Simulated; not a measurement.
Strain and the gap of LiHF₂ (R-3m)

A 4-atom cell of LiHF₂ (R-3m) from a materials database, relaxed with r2SCAN+rVV10. It is trigonal, R-3m (No. 166); conventional cell a = 2.935 Å, c = 13.093 Å, 8.14 Å³ an atom. Around Li lie 6 F at 1.99 Å; around H lie 2 F at 1.13 Å; around F lie 1 H at 1.13 Å and 3 Li at 1.99 Å.

The axes x, y and z are those of this cell:
```
Li H F
1.0
     1.46770    0.84738    4.36446
    -1.46770    0.84738    4.36446
     0.00000   -1.69476    4.36446
Li H F
1 1 2
Cartesian
  0.0000 0.0000 0.0000
  0.0000 0.0000 6.5467
  0.0000 0.0000 5.4128
  0.0000 0.0000 7.6806
```

Unstrained: The PBE gap is indirect, 8.464 eV (k = (0.385, 0.448, 0.448) to Γ), below the direct gap of 8.665 eV at Γ. With r2SCAN the valence top lies at T and the conduction bottom at Γ, 9.235 eV higher; the smallest vertical gap, at Γ, is 9.426 eV. HSE06 gives an indirect gap of 10.763 eV, from k = (0.385, 0.448, 0.448) to Γ; the least direct gap is 10.827 eV at Γ. Meshes: PBE 10×10×10, r2SCAN 10×10×10, HSE06 8×8×8. Strains are changes of length per length, and xy shears are angles. After each strain the atoms were relaxed again with r2SCAN+rVV10 in this cell and within any symmetry left, so distortions that break it or need a larger cell weren't tested; points keep the names that they have in the unstrained zone. Calculated for a static, non-magnetic cell.

Changes of the least gap in eV (an overlap counts as a negative gap):

| strain | volume change (%) | space group | PBE | r2SCAN | HSE06 |
| --- | --- | --- | --- | --- | --- |
| uniaxial -1.73 % along x | -1.7 | C2/m | +0.056 | +0.059 | +0.065 |
| uniaxial -3.21 % along y | -3.2 | C2/m | +0.104 | +0.108 | +0.119 |
| isotropic -4.04 % on every length | -11.6 | R-3m | +0.642 | +0.650 | – |
| xy shear, engineering strain (angle) +0.79 % | 0.0 | P-1 | -0.008 | -0.008 | -0.008 |

Uniaxial -1.73 % along x, other directions held. HSE06: the gap goes from 10.763 to 10.828 eV (+0.065 eV); the edges go from (0.385, 0.448, 0.448) → Γ to (0.448, 0.448, 0.385) → Γ. Stress change with PBE, compression positive: xx +1.67, yy +0.58, zz +0.77 GPa.

Uniaxial -3.21 % along y, other directions held. HSE06: the gap goes from 10.763 to 10.882 eV (+0.119 eV); the edges go from (0.385, 0.448, 0.448) → Γ to T → Γ. Stress change with PBE, compression positive: xx +1.18, yy +3.19, zz +1.48, yz -0.02 GPa.

Isotropic -4.04 % on every length. r2SCAN: the gap goes from 9.235 to 9.885 eV (+0.650 eV); the edges go from T → Γ to (0.354, 0.438, 0.438) → Γ. Stress change with PBE, compression positive: xx +8.98, yy +8.98, zz +17.45 GPa.

Xy shear, engineering strain (angle) +0.79 %. HSE06: the gap goes from 10.763 to 10.755 eV (-0.008 eV); the edges go from (0.385, 0.448, 0.448) → Γ to T → Γ. Stress change with PBE, compression positive: xx 0.00, yy +0.01, zz 0.00, xy -0.23 GPa.

Where an edge lies off the special points, it is a point of the mesh or the k point where a search put PBE's edge or least direct gap, reused for the other functionals, whose own edges may lie a little apart.

Coordinates of k points refer to the reciprocal vectors of the primitive cell of the runs.

Wall-clock times with 4 atoms in the input: PBE single point (5 runs), 1 to 3.4 s each; r2SCAN single point (5 runs), 2.2 to 7.1 s each; HSE06 single point (4 runs), 54 to 84 s each. They ran on 4 threads of Arm Neoverse V2. Launch command: `dft run input.yaml --threads 4 --pin off --max-ram 4608MiB --backend cpu --events-out ev --progress --plain --runs-dir out`. This isn't a like-for-like benchmark. The hosts were shared, and the program was a development build.
